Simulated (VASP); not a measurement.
## Sr: equation of state with PBEsol

The system is Sr.

```
CELL_PARAMETERS angstrom
0.00000 3.04235 3.04235
3.04235 0.00000 3.04235
3.04235 3.04235 0.00000
ATOMIC_POSITIONS crystal
Sr 0.00000 0.00000 0.00000
```

```
Program                : VASP 6.6.1
Task                   : equation of state
Functional             : PBEsol
Potentials or basis    : VASP PAW PBE potentials, release 64 (Sr_sv)
Cutoff                 : 520 eV
k mesh                 : 8 × 8 × 8
Occupations            : fermi-dirac, width 0.05 eV
Spin                   : no spin polarisation
Ladder                 : free
Further INCAR settings : ALGO = Normal; EDIFF = 1e-07; NBANDS = 11
```

```yaml
Equilibrium_volume: "51.89 Å³/atom (rough: see the caveat)"
Bulk_modulus: 12.4 GPa (rough)
```

Energy against volume, from the lowest point:
```tsv
volume (Å³/atom)	energy (meV/atom)
52.940	0.00
54.067	2.52
55.193	6.63
56.319	12.17
57.446	19.01
58.572	27.05
59.698	36.17
```

All runs of the series together: 88 s on 1 thread of Intel(R) Xeon(R) Platinum 8259CL CPU @ 2.50GHz (Skylake/Cascade Lake), on a shared host.

Caveat: the minimum lies near or beyond the end of the volumes run; the PAW data sets were made with another functional, which shifts forces and pressure a little.
